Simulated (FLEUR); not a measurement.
# Ag (Fm-3m) in FLEUR: notebook

The runs below take Ag through band structure, equation of state, with BLYP.

All numbers are computed with FLEUR MaX-R8.1 (later development tree); they aren't measurements. Logs are shortened: lines on timing, memory, paths and dates and some standing lists are left out, and cuts for length are marked.

## 1. Starting point

Symmetry: Fm-3m, No. 225, cubic system. Conventional cell: a = 4.085 Å, b = 4.085 Å, c = 4.085 Å, α = 90.00°, β = 90.00°, γ = 90.00°. Around Ag (site symmetry m-3m) lie 12 Ag at 2.89 Å.

## 2. Band structure, BLYP

The input, inp.xml:

```xml
<?xml version="1.0" encoding="UTF-8" standalone="no"?>
<fleurInput fleurInputVersion="0.39">
   <comment>
      Ag                                                                                                  
   </comment>
   <calculationSetup>
      <cutoffs Kmax="4.1" Gmax="12.7" GmaxXC="12.7" numbands="0"/>
      <scfLoop itmax="60" minDistance="0.00001" maxIterBroyd="15" imix="Anderson" alpha="0.05" precondParam="0.0" spinf="2.0" sdNocoIR="T"/>
      <coreElectrons ctail="T" frcor="F" kcrel="0" coretail_lmax="0"/>
      <xcFunctional name="LibXC" relativisticCorrections="F">
         <LibXCName exchange="gga_x_b88" correlation="gga_c_lyp"/>
      </xcFunctional>
      <magnetism jspins="1"/>
      <soc l_soc="F" theta="0.0" phi="0.0" spav="F"/>
      <expertModes spex="0" secvar="F"/>
      <geometryOptimization l_f="F" forcealpha="1.0" forcemix="BFGS" epsdisp="0.00001" epsforce="0.00001"/>
      <ldaU l_linMix="F" mixParam="0.05" spinf="1.0"/>
   </calculationSetup>
   <cell>
      <bzIntegration valenceElectrons="19.0" mode="hist" fermiSmearingEnergy="0.00183747">
         <kPointListSelection listName="default-1"/>
         <!-- k-points included here -->
         <xi:include xmlns:xi="http://www.w3.org/2001/XInclude" href="kpts.xml"> </xi:include>
      </bzIntegration>
      <!-- symmetry operations included here -->
      <xi:include xmlns:xi="http://www.w3.org/2001/XInclude" href="sym.xml"> </xi:include>
      <bulkLattice scale="1.0">
         <bravaisMatrix>
            <row-1>    0.0000000000000000     3.8602380410266495     3.8602380410266495</row-1>
            <row-2>    3.8602380410266495     0.0000000000000000     3.8602380410266495</row-2>
            <row-3>    3.8602380410266495     3.8602380410266495     0.0000000000000000</row-3>
         </bravaisMatrix>
      </bulkLattice>
   </cell>
   <atomSpecies>
      <species name="Silver (Ag)" element="Ag" atomicNumber="47">
         <mtSphere radius="2.53" gridPoints="837" logIncrement="0.015"/>
         <atomicCutoffs lmax="10" lnonsphr="8"/>
         <electronConfig flipSpins="F">
            <coreConfig>(1s1/2) (2s1/2) (2p1/2) (2p3/2) (3s1/2) (3p1/2) (3p3/2) (3d3/2) (3d5/2)</coreConfig>
            <valenceConfig>(4s1/2) (4p1/2) (4p3/2) (5s1/2) (4d3/2) (4d5/2)</valenceConfig>
            <stateOccupation state="(5s1/2)" spinUp="0.500000" spinDown="0.500000"/>
         </electronConfig>
         <energyParameters s="5" p="5" d="4" f="4"/>
         <lo type="SCLO" l="0" n="4" eDeriv="0"/>
         <lo type="SCLO" l="1" n="4" eDeriv="0"/>
         <lo type="SCLO" l="1" n="4" eDeriv="1"/>
         <lo type="SCLO" l="2" n="4" eDeriv="2"/>
         <lo type="SCLO" l="3" n="4" eDeriv="2"/>
      </species>
   </atomSpecies>
   <atomGroups>
      <atomGroup species="Silver (Ag)">
         <relPos label="                   1">.0000000000 .0000000000 .0000000000</relPos>
         <force calculate="T" relaxXYZ="TTT"/>
      </atomGroup>
   </atomGroups>
   <output dos="F" band="F" slice="F">
      <checks vchk="F" cdinf="F"/>
      <bandDOS minEnergy="-.5*Htr" maxEnergy="0.5*Htr" sigma="0.015" storeEVData="T"/>
      <vacuumDOS vacdos="F" integ="F" star="F" nstars="0" locx1="0.0" locy1="0.0" locx2="0.0" locy2="0.0" nstm="0" tworkf="0.0"/>
      <unfoldingBand unfoldBand="F" supercellX="1" supercellY="1" supercellZ="1"/>
      <plotting iplot="0" polar="F">
         <plot TwoD="T" vec1="  1.0  0.0  0.0" vec2="  0.0  1.0  0.0" vec3="  0.0  0.0  1.0" zero="  0.0  0.0  0.0" file="plot"/>
      </plotting>
      <chargeDensitySlicing numkpt="0" minEigenval="0.0" maxEigenval="0.0" nnne="0" pallst="F"/>
      <specialOutput eonly="F"/>
      <moessbauerParams electricFieldGradient="T" isomerShift="T" coreHyperfine="T" valenceHyperfine="T"/>
      <magneticCircularDichroism mcd="F" energyLo="-10.0" energyUp="0.0"/>
   </output>
  <!-- We include the file relax.xml here to enable relaxations (see documentation) -->
  <xi:include xmlns:xi="http://www.w3.org/2001/XInclude" href="relax.xml"> <xi:fallback/> </xi:include>
</fleurInput>
```

The input, crystal.txt:

```
Ag
&input cartesian=F /
0.0000000000  2.0427500000  2.0427500000
2.0427500000  0.0000000000  2.0427500000
2.0427500000  2.0427500000  0.0000000000
1.8897261246
1.0 1.0 1.0

1
47 0.0000000000  0.0000000000  0.0000000000

&kpt div1=11 div2=11 div3=11 gamma=T /
```

The input, inp.xml (bands):

```
<?xml version="1.0" encoding="UTF-8" standalone="no"?>
<fleurInput fleurInputVersion="0.39">
   <comment>
      Ag                                                                                                  
   </comment>
   <calculationSetup>
      <cutoffs Kmax="4.1" Gmax="12.7" GmaxXC="12.7" numbands="0"/>
      <scfLoop itmax="60" minDistance="0.00001" maxIterBroyd="15" imix="Anderson" alpha="0.05" precondParam="0.0" spinf="2.0" sdNocoIR="T"/>
      <coreElectrons ctail="T" frcor="F" kcrel="0" coretail_lmax="0"/>
      <xcFunctional name="LibXC" relativisticCorrections="F">
         <LibXCName exchange="gga_x_b88" correlation="gga_c_lyp"/>
      </xcFunctional>
      <magnetism jspins="1"/>
      <soc l_soc="F" theta="0.0" phi="0.0" spav="F"/>
      <expertModes spex="0" secvar="F"/>
      <geometryOptimization l_f="F" forcealpha="1.0" forcemix="BFGS" epsdisp="0.00001" epsforce="0.00001"/>
      <ldaU l_linMix="F" mixParam="0.05" spinf="1.0"/>
   </calculationSetup>
   <cell>
      <bzIntegration valenceElectrons="19.0" mode="hist" fermiSmearingEnergy="0.00183747">
         <kPointListSelection listName="path-1"/>
         <!-- k-points included here -->
         <xi:include xmlns:xi="http://www.w3.org/2001/XInclude" href="kpts.xml"> </xi:include>
      </bzIntegration>
      <!-- symmetry operations included here -->
      <xi:include xmlns:xi="http://www.w3.org/2001/XInclude" href="sym.xml"> </xi:include>
      <bulkLattice scale="1.0">
         <bravaisMatrix>
            <row-1>    0.0000000000000000     3.8602380410266495     3.8602380410266495</row-1>
            <row-2>    3.8602380410266495     0.0000000000000000     3.8602380410266495</row-2>
            <row-3>    3.8602380410266495     3.8602380410266495     0.0000000000000000</row-3>
         </bravaisMatrix>
      </bulkLattice>
   </cell>
   <atomSpecies>
      <species name="Silver (Ag)" element="Ag" atomicNumber="47">
         <mtSphere radius="2.53" gridPoints="837" logIncrement="0.015"/>
         <atomicCutoffs lmax="10" lnonsphr="8"/>
         <electronConfig flipSpins="F">
            <coreConfig>(1s1/2) (2s1/2) (2p1/2) (2p3/2) (3s1/2) (3p1/2) (3p3/2) (3d3/2) (3d5/2)</coreConfig>
            <valenceConfig>(4s1/2) (4p1/2) (4p3/2) (5s1/2) (4d3/2) (4d5/2)</valenceConfig>
            <stateOccupation state="(5s1/2)" spinUp="0.500000" spinDown="0.500000"/>
         </electronConfig>
         <energyParameters s="5" p="5" d="4" f="4"/>
         <lo type="SCLO" l="0" n="4" eDeriv="0"/>
         <lo type="SCLO" l="1" n="4" eDeriv="0"/>
         <lo type="SCLO" l="1" n="4" eDeriv="1"/>
         <lo type="SCLO" l="2" n="4" eDeriv="2"/>
         <lo type="SCLO" l="3" n="4" eDeriv="2"/>
      </species>
   </atomSpecies>
   <atomGroups>
      <atomGroup species="Silver (Ag)">
         <relPos label="                   1">.0000000000 .0000000000 .0000000000</relPos>
         <force calculate="T" relaxXYZ="TTT"/>
      </atomGroup>
   </atomGroups>
   <output dos="F" band="T" slice="F">
      <checks vchk="F" cdinf="F"/>
      <bandDOS minEnergy="-.5*Htr" maxEnergy="0.5*Htr" sigma="0.015" storeEVData="T"/>
      <vacuumDOS vacdos="F" integ="F" star="F" nstars="0" locx1="0.0" locy1="0.0" locx2="0.0" locy2="0.0" nstm="0" tworkf="0.0"/>
      <unfoldingBand unfoldBand="F" supercellX="1" supercellY="1" supercellZ="1"/>
      <plotting iplot="0" polar="F">
         <plot TwoD="T" vec1="  1.0  0.0  0.0" vec2="  0.0  1.0  0.0" vec3="  0.0  0.0  1.0" zero="  0.0  0.0  0.0" file="plot"/>
      </plotting>
      <chargeDensitySlicing numkpt="0" minEigenval="0.0" maxEigenval="0.0" nnne="0" pallst="F"/>
      <specialOutput eonly="F"/>
      <moessbauerParams electricFieldGradient="T" isomerShift="T" coreHyperfine="T" valenceHyperfine="T"/>
      <magneticCircularDichroism mcd="F" energyLo="-10.0" energyUp="0.0"/>
   </output>
  <!-- We include the file relax.xml here to enable relaxations (see documentation) -->
  <xi:include xmlns:xi="http://www.w3.org/2001/XInclude" href="relax.xml"> <xi:fallback/> </xi:include>
</fleurInput>
```

Potentials or basis: all-electron, FLAPW.

Launch:

```
inpgen -f crystal.txt -profile fastHighL
# inp.xml edited to the form shown
fleur_MPI
fleur_MPI   # second run, on inp.xml (bands)
```

What it wrote:

```text
Welcome to FLEUR        (www.flapw.de)
      MaX-Release 8.1          (www.max-centre.eu)
 func_ids         131         106         131         106
The functional 'Becke 88' is an exchange functional, it belongs to the 'GGA' family and is defined in the reference(s):
[1] A. D. Becke.,  Phys. Rev. A 38, 3098 (1988)
The functional 'Lee, Yang & Parr' is a correlation functional, it belongs to the 'GGA' family and is defined in the reference(s):
[1] C. Lee, W. Yang, and R. G. Parr.,  Phys. Rev. B 37, 785 (1988)
[2] B. Miehlich, A. Savin, H. Stoll, and H. Preuss.,  Chem. Phys. Lett. 157, 200 (1989)
 Using same functional for VXC and EXC

 ========== k-point set info ==========
 Selected k-point list: default-1
 k-point list type: mesh
 11 x 11 x 11
 Number of k points: 56

 ------------Calculation Setup---------------------------
 Number of MPI-tasks      :            1
 Number of PE/node        :            1
 Number of OMP-threads    :            1
 Most efficient MPI parallelization for:
           1           2           4           7           8          14          28          56
 Additional eigenvalue parallelization possible
 Number of basis functions:          179
 Approximate size of matrices (H+S) per k-point:         0.000 GB
 --------------------------------------------------------
 Iteration:     1   Distance:      30.29992892 me/bohr^3
 Iteration:     2   Distance:      28.68848047 me/bohr^3
 Iteration:     3   Distance:       9.01220224 me/bohr^3
 Iteration:     4   Distance:       1.74867139 me/bohr^3
 Iteration:     5   Distance:       1.63945572 me/bohr^3
 Iteration:     6   Distance:       0.10675098 me/bohr^3
 Iteration:     7   Distance:       0.08222036 me/bohr^3
 Iteration:     8   Distance:       0.00684949 me/bohr^3
 Iteration:     9   Distance:       0.00064424 me/bohr^3
 Iteration:    10   Distance:       0.00038532 me/bohr^3
 Iteration:    11   Distance:       0.00001714 me/bohr^3
 Iteration:    12   Distance:       0.00005550 me/bohr^3
 Iteration:    13   Distance:       0.00000279 me/bohr^3

 ********************************************************************
 Run finished successfully
 Stop message:
   all done
 ********************************************************************
```

Run time: 9.2 s. Hardware: 1 thread of Arm Neoverse V2, shared host; peak memory 0.07 GiB.

What came out:

- Free energy: -144706.4887 eV
- Band gap along the path: none (metal or under the smearing width)
- Valence electrons inside the program's atomic spheres: Ag 17.87 (radii Ag 2.53 bohr)

Levels at the corners of the path, in eV from the Fermi level:
```csv
point,band 5,band 6,band 7,band 8,band 9,band 10,band 11,band 12,band 13,band 14
Γ,-8.04,-5.20,-5.20,-5.20,-4.17,-4.17,15.83,19.18,19.18,19.18
X,-6.80,-6.68,-3.40,-3.15,-3.15,1.37,6.37,10.31,10.31,17.08
W,-6.05,-5.45,-5.45,-4.16,-3.15,5.69,5.69,6.49,8.07,22.34
K,-6.38,-5.94,-4.46,-3.95,-3.44,4.04,4.91,6.85,12.41,16.70
Γ,-8.04,-5.20,-5.20,-5.20,-4.17,-4.17,15.83,19.18,19.18,19.18
L,-6.76,-5.23,-5.23,-3.37,-3.37,-0.56,3.20,15.15,17.36,17.36
U,-6.38,-5.94,-4.46,-3.95,-3.44,4.04,4.91,6.85,12.41,16.70
W,-6.05,-5.45,-5.45,-4.16,-3.15,5.69,5.69,6.49,8.07,22.34
L,-6.76,-5.23,-5.23,-3.37,-3.37,-0.56,3.20,15.15,17.36,17.36
K,-6.38,-5.94,-4.46,-3.95,-3.44,4.04,4.91,6.85,12.41,16.70
U,-6.38,-5.94,-4.46,-3.95,-3.44,4.04,4.91,6.85,12.41,16.70
X,-6.80,-6.68,-3.40,-3.15,-3.15,1.37,6.37,10.31,10.31,17.08
```

Core levels (eV from the Fermi level):
```tsv
atom	levels
1 Ag	1s1/2 -25317.5, 2s1/2 -3724.6, 2p1/2 -3461.4, 2p3/2 -3286.0, 3s1/2 -680.5, 3p1/2 -575.8, 3p3/2 -544.9, 3d3/2 -359.4, 3d5/2 -353.2
```

## 3. Equation of state, BLYP, 16.03 Å³/atom (volume scaled by 0.94)

Changes to inp.xml since step 2:

```diff
@@ -26,3 +26,3 @@
       <xi:include xmlns:xi="http://www.w3.org/2001/XInclude" href="sym.xml"> </xi:include>
-      <bulkLattice scale="1.0">
+      <bulkLattice scale="0.9795861087">
          <bravaisMatrix>
@@ -36,3 +36,3 @@
       <species name="Silver (Ag)" element="Ag" atomicNumber="47">
-         <mtSphere radius="2.53" gridPoints="837" logIncrement="0.015"/>
+         <mtSphere radius="2.48" gridPoints="837" logIncrement="0.015"/>
          <atomicCutoffs lmax="10" lnonsphr="8"/>
```

Potentials or basis: all-electron, FLAPW.

Launch:

```
inpgen -f crystal.txt -profile fastHighL
# inp.xml edited to the form shown
fleur_MPI
```

What it wrote:

```text
Welcome to FLEUR        (www.flapw.de)
      MaX-Release 8.1          (www.max-centre.eu)
 func_ids         131         106         131         106
The functional 'Becke 88' is an exchange functional, it belongs to the 'GGA' family and is defined in the reference(s):
[1] A. D. Becke.,  Phys. Rev. A 38, 3098 (1988)
The functional 'Lee, Yang & Parr' is a correlation functional, it belongs to the 'GGA' family and is defined in the reference(s):
[1] C. Lee, W. Yang, and R. G. Parr.,  Phys. Rev. B 37, 785 (1988)
[2] B. Miehlich, A. Savin, H. Stoll, and H. Preuss.,  Chem. Phys. Lett. 157, 200 (1989)
 Using same functional for VXC and EXC

 ========== k-point set info ==========
 Selected k-point list: default-1
 k-point list type: mesh
 11 x 11 x 11
 Number of k points: 56

 ------------Calculation Setup---------------------------
 Number of MPI-tasks      :            1
 Number of PE/node        :            1
 Number of OMP-threads    :            1
 Most efficient MPI parallelization for:
           1           2           4           7           8          14          28          56
 Additional eigenvalue parallelization possible
 Number of basis functions:          172
 Approximate size of matrices (H+S) per k-point:         0.000 GB
 --------------------------------------------------------
 Iteration:     1   Distance:      31.40919369 me/bohr^3
 Iteration:     2   Distance:      29.73498884 me/bohr^3
 Iteration:     3   Distance:       9.38060511 me/bohr^3
 Iteration:     4   Distance:       1.80884053 me/bohr^3
 Iteration:     5   Distance:       1.67950765 me/bohr^3
 Iteration:     6   Distance:       0.10410963 me/bohr^3
 Iteration:     7   Distance:       0.09870078 me/bohr^3
 Iteration:     8   Distance:       0.00639671 me/bohr^3
 Iteration:     9   Distance:       0.00082742 me/bohr^3
 Iteration:    10   Distance:       0.00047263 me/bohr^3
 Iteration:    11   Distance:       0.00001424 me/bohr^3
 Iteration:    12   Distance:       0.00003603 me/bohr^3
 Iteration:    13   Distance:       0.00000042 me/bohr^3

 ********************************************************************
 Run finished successfully
 Stop message:
   all done
 ********************************************************************
```

out.xml (last iteration):

```text
<iteration numberForCurrentRun="   13" overallNumber="   13">
         <energyParameters units="Htr">
            <atomicEP atomType="1" spin="1" branch="5s" branchLowest="-2.99" branchHighest="1.63" value="0.2650865898"/>
            <atomicEP atomType="1" spin="1" branch="5p" branchLowest="-1.63" branchHighest="2.30" value="0.4123366527"/>
            <atomicEP atomType="1" spin="1" branch="4d" branchLowest="-12.67" branchHighest="0.37" value="0.2257934706"/>
            <atomicEP atomType="1" spin="1" branch="4f" branchLowest="-9.99" branchHighest="2.38" value="0.7187794568"/>
[... 79 lines left out ...]
            </atomTypeDependentContributions>
            <tkbTimesEntropy value="0.0000940716"/>
            <freeEnergy value="-5317.8614558561"/>
            <extrapolationTo0K value="-5317.8614088204"/>
         </totalEnergy>
         <densityConvergence units="me/bohr^3">
            <chargeDensity spin="1" distance="0.0000004225"/>
         </densityConvergence>
      </iteration>
```

Wall time 7.5 s (1 thread of Arm Neoverse V2, shared host); peak memory 0.08 GiB.

Results:

- Free energy: -144706.3821 eV
- Band gap on the k mesh: none (metal or under the smearing width)
- Valence electrons inside the program's atomic spheres: Ag 17.81 (radii Ag 2.48 bohr)

## 4. Equation of state, BLYP, 16.37 Å³/atom (volume scaled by 0.96)

Changes to inp.xml since step 3:

```diff
@@ -26,3 +26,3 @@
       <xi:include xmlns:xi="http://www.w3.org/2001/XInclude" href="sym.xml"> </xi:include>
-      <bulkLattice scale="0.9795861087">
+      <bulkLattice scale="0.9864848297">
          <bravaisMatrix>
```

Launch:

```
inpgen -f crystal.txt -profile fastHighL
# inp.xml edited to the form shown
fleur_MPI
```

Run time: 7.6 s. Hardware: 1 thread of Arm Neoverse V2, shared host; peak memory 0.08 GiB.

Results (log left out):

* Free energy: -144706.4241 eV
* Band gap on the k mesh: none (metal or under the smearing width)
* Valence electrons inside the program's atomic spheres: Ag 17.78 (radii Ag 2.48 bohr)

## 5. Equation of state, BLYP, 17.05 Å³/atom

Changes to inp.xml since step 4:

```diff
@@ -26,3 +26,3 @@
       <xi:include xmlns:xi="http://www.w3.org/2001/XInclude" href="sym.xml"> </xi:include>
-      <bulkLattice scale="0.9864848297">
+      <bulkLattice scale="1.0000000000">
          <bravaisMatrix>
```

Launch:

```
inpgen -f crystal.txt -profile fastHighL
# inp.xml edited to the form shown
fleur_MPI
```

Wall time 8 s (1 thread of Arm Neoverse V2, shared host); peak memory 0.08 GiB.

It converged, with:

```
Free energy                                           : -144706.4872 eV
Band gap on the k mesh                                : none (metal or under the smearing width)
Valence electrons inside the program's atomic spheres : Ag 17.74 (radii Ag 2.48 bohr)
```

## 6. Equation of state, BLYP, 17.73 Å³/atom (volume scaled by 1.04)

Changes to inp.xml since step 5:

```diff
@@ -26,3 +26,3 @@
       <xi:include xmlns:xi="http://www.w3.org/2001/XInclude" href="sym.xml"> </xi:include>
-      <bulkLattice scale="1.0000000000">
+      <bulkLattice scale="1.0131594038">
          <bravaisMatrix>
```

Potentials or basis: all-electron, FLAPW.

Launch:

```
inpgen -f crystal.txt -profile fastHighL
# inp.xml edited to the form shown
fleur_MPI
```

It took 8.3 s on 1 thread of Arm Neoverse V2, shared host; peak memory 0.08 GiB.

Results (log left out):

```
Free energy                                           : -144706.5278 eV
Band gap on the k mesh                                : none (metal or under the smearing width)
Valence electrons inside the program's atomic spheres : Ag 17.71 (radii Ag 2.48 bohr)
```

## 7. Equation of state, BLYP, 18.07 Å³/atom (volume scaled by 1.06)

Changes to inp.xml since step 6:

```diff
@@ -26,3 +26,3 @@
       <xi:include xmlns:xi="http://www.w3.org/2001/XInclude" href="sym.xml"> </xi:include>
-      <bulkLattice scale="1.0131594038">
+      <bulkLattice scale="1.0196128224">
          <bravaisMatrix>
```

Launch:

```
inpgen -f crystal.txt -profile fastHighL
# inp.xml edited to the form shown
fleur_MPI
```

Run time: 8.4 s. Hardware: 1 thread of Arm Neoverse V2, shared host; peak memory 0.08 GiB.

Results (log left out):

```
Free energy                                           : -144706.5414 eV
Band gap on the k mesh                                : none (metal or under the smearing width)
Valence electrons inside the program's atomic spheres : Ag 17.69 (radii Ag 2.48 bohr)
```

## 8. Equation of state, BLYP

Potentials or basis: all-electron, FLAPW.

This step only gathers the single runs of the series.

What came out:

```yaml
Equilibrium_volume: "19.41 Å³/atom (rough: see the caveat)"
Bulk_modulus: 60 GPa (rough)
```

Energy against volume, from the lowest point:
```
volume (Å³/atom)  energy (meV/atom)
          16.025             159.29
          16.366             117.26
          17.048              54.20
          17.730              13.52
          18.071               0.00
```

Caveat: the minimum lies near or beyond the end of the volumes run.
